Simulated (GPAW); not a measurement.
Runs of GPAW 26.7.0 on CaH2O2 (Portlandite). It takes space group P-3m1 (No. 164, trigonal). The conventional cell has a = 3.589 Å, b = 3.589 Å, c = 4.911 Å, α = 90.00°, β = 90.00°, γ = 120.00°. Ca (site symmetry -3m) has 6 O at 2.37 Å as nearest neighbours. Around O (site symmetry 3m) lie 1 H at 0.95 Å. Around H (site symmetry 3m) lie 1 O at 0.95 Å. 

```tsv
task	level	potentials or basis	band path	band points	gap on the mesh (eV)	pressure (GPa)	V0 of scaled cells (Å³/atom)	B0 (GPa)	largest force (eV/Å)
equation of state	LDA	the program's PAW data sets (release 1.2.1) made for this functional, pw	-	-	-	-	10.73	(b)	-
band structure	PBEsol	PAW data sets generated in the run's folder for this functional, pw	GMKGALHA,LM,KH	60	4.12	(a)	-	-	1.18
band structure	r2SCAN	GPAW PAW data sets (gpaw-data 1.2.1), pw	GMKGALHA,LM,KH	60	4.88	0.8	-	-	0.54
equation of state	PBEsol	PAW data sets generated in the run's folder for this functional, pw	-	-	-	-	11.05	89	-
```

Alike in all rows: no spin polarisation; cell as given; k mesh 7 × 7 × 5; cutoff (eV) 800; smearing fermi-dirac 0.05 eV.

Problem. Estimate the missing entries.

Solution. (a) 0.7; (b) 97.

Caveats: the cell was scaled at fixed shape and fractional positions, which overstates the stiffness of a crystal with free parameters, most of all of layers and chains (some runs); forces of over 1 eV/Å show positions far from the minimum, so gaps and moduli don't describe the material at rest (some runs); the PAW data sets were made with another functional, which shifts forces and pressure a little (some runs).

Wall time of the runs with 5 atoms in the input: PBEsol band structure, 75 s; LDA equation of state, 3.2 min; PBEsol equation of state, 3.2 min; r2SCAN band structure, 3.4 min. They ran on one thread of Intel Xeon Platinum 8488C (Sapphire Rapids). The times give a sense of scale, and aren't a controlled comparison. The hosts were shared with other jobs, which can slow a run.
